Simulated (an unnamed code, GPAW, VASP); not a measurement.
## One calculation of MgSe, 3 ways

```xyz
2
Lattice="0.0000 2.7255 2.7255 2.7255 0.0000 2.7255 2.7255 2.7255 0.0000" Properties=species:S:1:pos:R:3 pbc="T T T"
Se    2.7255    2.7255    2.7255
Mg    0.0000    0.0000    0.0000
```

Alike in all runs: task single point; functional PBE; k mesh 8 × 8 × 8; occupations gaussian, width 0.1 eV; no spin polarisation; no spin-orbit coupling. Pressure is positive in compression and, in plane waves, holds the error of the finite cutoff.

```
                        program and potentials  plane-wave cutoff (eV)                                   notes  band gap (eV)  pressure (GPa)
    GPAW, GPAW PAW data sets (gpaw-data 1.2.1)                     800  8 valence electrons an atom on average           1.82            1.99
unnamed code, all-electron LAPW, scalar-relativistic                       -                                       -           1.82            2.03
            VASP, PBE PAW files Mg, Se, 520 eV                     520  4 valence electrons an atom on average           1.80            1.91
```

The band gap spans 1.80 (VASP, PBE PAW files Mg, Se, 520 eV) to 1.82 eV (GPAW, GPAW PAW data sets (gpaw-data 1.2.1)), with all-electron results at 1.82. The pressure spans 1.91 (VASP, PBE PAW files Mg, Se, 520 eV) to 2.03 GPa (unnamed code, all-electron LAPW, scalar-relativistic), with all-electron results at 2.03. Spin-orbit coupling, left out here, moves the band edges of heavy atoms. The gap is indirect and read on the mesh alone.

The functional is the same throughout but for its coding, so the spread measures potentials, basis and numerics; runs on potential files found faulty are left out.

Run times:

- unnamed code: 3.7 s of wall time on 1 thread of an Arm Neoverse V2, started by `dft run input.yaml --threads 1 --pin off --max-ram 3072MiB --backend cpu --events-out ev --progress --plain --runs-dir out`.

Each run was timed once on a host shared with other jobs, which can slow it. A time includes anything else that the run computed. The unnamed code was a development build.
